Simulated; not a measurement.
# LiHg: stiffness from a series of strains

```yaml
crystal:
  lattice:
    - [3.28700, 0.00000, 0.00000]
    - [0.00000, 3.28700, 0.00000]
    - [0.00000, 0.00000, 3.28700]
  atoms:
    - { symbol: Li, position: [0.00000, 0.00000, 0.00000] }
    - { symbol: Hg, position: [0.50000, 0.50000, 0.50000] }
```

Atom numbers follow the list: Li1, Hg2.

The cell is COD entry 9008816, as deposited and not checked against the literature; nothing was relaxed.

No spin–orbit coupling, which matters for the heavy atoms here.

These are results of an electronic-structure code, DFT, PBEsol, all-electron LAPW, scalar-relativistic, not measurements.

The runs use a Γ-centred 12×12×12 k mesh, Fermi–Dirac smearing of 0.05 eV, basis error target 0.25 meV/atom, no spin polarisation.

The strain is applied along the Cartesian axes of the cell as listed (γ is the engineering shear, twice εxy = εyz = εzx). Fractional coordinates are held (clamped ions).

σ is the change of stress from the unstrained cell, whose pressure is -1.02 GPa (positive in compression); in σ tension is positive, so slopes are stress–strain coefficients at that pressure. In a metal the k mesh adds noise.

Only quantities that a quadratic follows smoothly over the whole series are listed; rougher ones are left out.

```
      γ  σxy (GPa)
-0.0200      -0.71
 0.0000       0.00
 0.0100       0.33
 0.0200       0.64
```

Problem. Fit the series and read off the stiffness at zero strain.

Solution. Least-squares fits y = p0 + p1 x + p2 x² to the rows give σxy (GPa): p1 = 33.8, p2 = -89. So C44 (clamped ions) = 34 GPa.

Problem. One run, at γ = -0.0100, is withheld. Predict its row.

Solution. The fits give -0.35; the run gave -0.35.

Time and hardware: 5 timed runs behind this (inputs of 2 atoms) took 11 to 20 s of wall time each (median 18 s), on one thread of Intel Xeon 6975P-C (Granite Rapids). Launch command: `dft run input.yaml --threads 1 --pin off --max-ram 3072MiB --backend cpu --events-out ev --progress --plain --runs-dir out`. The hosts were shared, so the times are rough. The program was a development build.
